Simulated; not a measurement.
Wanted: the native input for a run.

* Task: elastic constants
* Functional: r2SCAN
* Dispersion: D4
* Potentials or basis: built-in PAW
* Cutoff: 500 eV (not typed: the program's choice for these potentials)
* k mesh: 7 × 7 × 4
* Occupations: gaussian, width 0.01 eV
* Spin: no spin polarisation
* Hubbard terms: Sc d U = 5.3 eV
* Hubbard projectors: all-electron-atomic
* Double counting: fll
* Atoms under strain: clamped

Sc2C:

```
Sc C
1.0
     3.24148    0.00000    0.00000
    -1.62074    2.80720    0.00000
     0.00000    0.00000    5.49500
Sc C
2 1
Direct
  0.33333 0.66667 0.28244
  0.66667 0.33333 0.71756
  0.00000 0.00000 0.50000
```

The cell comes from a database or a generator and needn't be the stable form of this composition.

The cell isn't the ideal one: volume scaled by 0.92.

The input as run:

input.yaml

```yaml
crystal:
  lattice: { a: 3.24148017, b: 3.24148017, c: 5.49499864, alpha: 90.0, beta: 90.0, gamma: 120.0 }
  space_group: 164
  reduce_to_primitive: true
  atoms:
    - { symbol: Sc, wyckoff: "2d", position: [0.3333333333, 0.6666666667, 0.28243633] }
    - { symbol: C, wyckoff: "1b", position: [0.0, 0.0, 0.5] }
hamiltonian:
  xc: r2scan
  pseudopotentials: { kind: paw, core: small }
  dispersion: d4
  hubbard:
    sites: [{ species: Sc, l: d, u_eff: 5.3 }]
    projectors: all-electron-atomic
    double_counting: fll
kpoints:
  mp_grid: { grid: [7, 7, 4] }
scf:
  occupations: { method: gaussian, width: 0.01 }
output:
  forces: true
  stress: true
elastic:
  mode: clamped_ion
  stencil: two_point
```

Potentials or basis: built-in PAW.

Run with:

```sh
$ dft run input.yaml --threads 2 --pin off --max-ram 5120MiB --backend cpu --events-out ev --progress --plain --runs-dir out
```

It gave:

```
Pressure               : 24.0 GPa
Largest force          : 1.927 eV/Å
Band gap on the k mesh : 0.06 eV, direct
Voigt bulk modulus     : 159 GPa
```

Caveat: the cell is more than 3 GPa from zero pressure, which shifts response properties; odd divisions of the mesh miss points on the zone boundary, where band edges often lie, so the gap on the mesh can be too wide; the elastic tensor has a negative eigenvalue, so either the cell is unstable as it stands or the mesh is too thin; the PAW data sets come from PBE, with cores solved anew for the run's functional, which leaves a small shift of forces and pressure; the U is typed as a test and isn't derived for this compound.

Wall time 32 s on 2 threads of Arm Neoverse V2, with other jobs on the host, peak memory 0.55 GiB.
